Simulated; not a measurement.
Computed with DFT PBE, scalar-relativistic, plane waves, PAW.

Structure of MgTl:

```yaml
crystal:
  lattice:
    - [3.69349, 0.00000, 0.00000]
    - [0.00000, 3.69349, 0.00000]
    - [0.00000, 0.00000, 3.69349]
  atoms:
    - { symbol: Mg, position: [0.00000, 0.00000, 0.00000] }
    - { symbol: Tl, position: [0.50000, 0.50000, 0.50000] }
```

Settings: cutoff 420 eV, Γ-centred mesh 12×12×12 on the computed 2-atom cell, Gaussian smearing of 0.10 eV; no spin polarisation.

Levels along Γ–X–M–Γ–R–X | R–M, in eV from the Fermi level, sorted by energy at each point. Points in fractions of the primitive reciprocal vectors: Γ (0.000 0.000 0.000), X (0.000 0.500 0.000), M (0.500 0.500 0.000), R (0.500 0.500 0.500).
```
point k (1/Å, with 2π) band 10  band 11  band 12  band 13  band 14  band 15
    Γ             0.000    -9.28     2.38     2.38     2.38     3.03     5.17
    -             0.121    -9.22     1.41     2.45     2.45     3.55     5.20
    -             0.243    -9.05     0.08     2.64     2.64     3.90     5.29
    -             0.364    -8.77    -1.23     2.96     2.96     4.19     5.42
    -             0.486    -8.38    -2.44     3.37     3.37     4.53     5.60
    -             0.608    -7.90    -3.50     3.85     3.85     4.94     5.79
    -             0.729    -7.43    -4.33     4.32     4.32     5.37     5.95
    X             0.851    -7.20    -4.69     4.55     4.55     5.61     6.01
    -             0.972    -7.15    -4.62     3.62     4.62     5.25     6.32
    -             1.094    -7.00    -4.42     2.29     4.04     4.84     6.78
    -             1.215    -6.75    -4.10     0.97     2.86     5.20     7.05
    -             1.337    -6.41    -3.67    -0.24     1.76     5.67     7.33
    -             1.458    -6.00    -3.17    -1.30     0.79     6.20     7.58
    -             1.580    -5.60    -2.67    -2.09     0.00     6.70     7.81
    M             1.701    -5.42    -2.41    -2.41    -0.35     6.94     7.92
    -             1.873    -5.79    -2.42    -2.27     0.35     6.43     7.87
    -             2.045    -6.62    -2.21    -1.86     1.91     5.40     6.93
    -             2.217    -7.50    -1.72    -1.20     3.83     4.38     6.16
    -             2.389    -8.26    -0.97    -0.33     3.53     5.07     6.47
    -             2.560    -8.83     0.03     0.69     2.90     4.71     6.94
    -             2.732    -9.17     1.26     1.77     2.52     4.03     5.59
    Γ             2.904    -9.28     2.38     2.38     2.38     3.03     5.17
    -             3.115    -9.11     1.15     1.83     1.83     4.63     5.98
    -             3.325    -8.60     0.03     0.94     0.94     6.84     7.44
    -             3.535    -7.77    -0.70     0.23     0.23     6.35     6.71
    -             3.746    -6.66    -1.04    -0.21    -0.21     4.35     4.98
    -             3.956    -5.39    -0.98    -0.35    -0.35     2.74     3.50
    -             4.167    -4.24    -0.54    -0.27    -0.27     1.72     2.43
    R             4.377    -3.74    -0.17    -0.17    -0.17     1.98     2.00
    -             4.549    -4.07    -0.68    -0.19    -0.02     1.52     2.08
    -             4.721    -4.81    -1.69    -0.01     0.43     1.76     2.34
    -             4.893    -5.62    -2.68     0.45     1.13     2.38     2.76
    -             5.065    -6.30    -3.52     1.18     2.05     3.25     3.37
    -             5.237    -6.80    -4.16     2.18     3.09     4.17     4.34
    -             5.408    -7.10    -4.55     3.43     4.08     5.14     5.60
    X             5.580    -7.20    -4.69     4.55     4.55     5.61     6.01
    R             5.580    -3.74    -0.17    -0.17    -0.17     1.98     2.00
    -             5.702    -3.90    -0.42    -0.42     0.14     1.37     2.34
    -             5.823    -4.27    -0.91    -0.91     0.84     0.95     3.12
    -             5.945    -4.66    -1.41    -1.41     0.41     2.07     4.09
    -             6.066    -4.98    -1.83    -1.83     0.08     3.38     5.20
    -             6.188    -5.22    -2.15    -2.15    -0.16     4.80     6.40
    -             6.309    -5.37    -2.35    -2.35    -0.30     6.18     7.39
    M             6.431    -5.42    -2.41    -2.41    -0.35     6.94     7.92
```

Spin-orbit coupling is left out, which matters for the bands of heavy elements.

Cost: 1 run of about 0.38 core-minutes, on Arm Neoverse V1 (shared hosts).